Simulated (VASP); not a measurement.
## LuTe under changes of volume

One of the cells (27.006 Å³/atom); the others are scaled copies at fixed shape and fractional positions:

```
Lu Te
1.0
     0.00000    3.00024    3.00024
     3.00024    0.00000    3.00024
     3.00024    3.00024    0.00000
Lu Te
1 1
Direct
  0.00000 0.00000 0.00000
  0.50000 0.50000 0.50000
```

- Program: VASP 6.6.1
- Functional: PBE
- Potentials or basis: VASP PAW PBE potentials, release 64 (Lu, Te)
- Cutoff: 520 eV
- k mesh: 8 × 8 × 8
- Occupations: fermi-dirac, width 0.05 eV
- Spin: no spin polarisation

```csv
volume (Å³/atom),energy over the lowest point (meV/atom),pressure (GPa)
24.888,72.54,8.9
25.418,46.31,6.9
25.947,26.52,5.0
27.006,?,?
27.536,0.00,0.5
28.066,0.25,-0.7
```

Problem. What does the run at 27.006 Å³/atom give?

Solution. Energy over the lowest point 3.91 meV/atom; pressure 1.8 GPa.

Worked out: A Birch-Murnaghan fit of order 3 (a polynomial in V^(-2/3)) to the other rows has its minimum at 27.76 Å³/atom with B0 = V·E''(V) = 64 GPa and B' = 4.6. It gives 3.96 meV/atom at 27.006 Å³/atom, against the run's 3.91, and -dE/dV = 1.9 GPa, against 1.8.

Energies are extrapolated to zero smearing.

Timing: 6 timed runs behind this (PBE equation of state; inputs of 2 atoms) needed 19 to 26 s of wall time each (median 20 s), on one MPI rank of AMD EPYC 9R45 (Zen 5). Launch command: `mpirun -np 1 vasp_std > vasp.out`. The hosts were shared with other jobs.
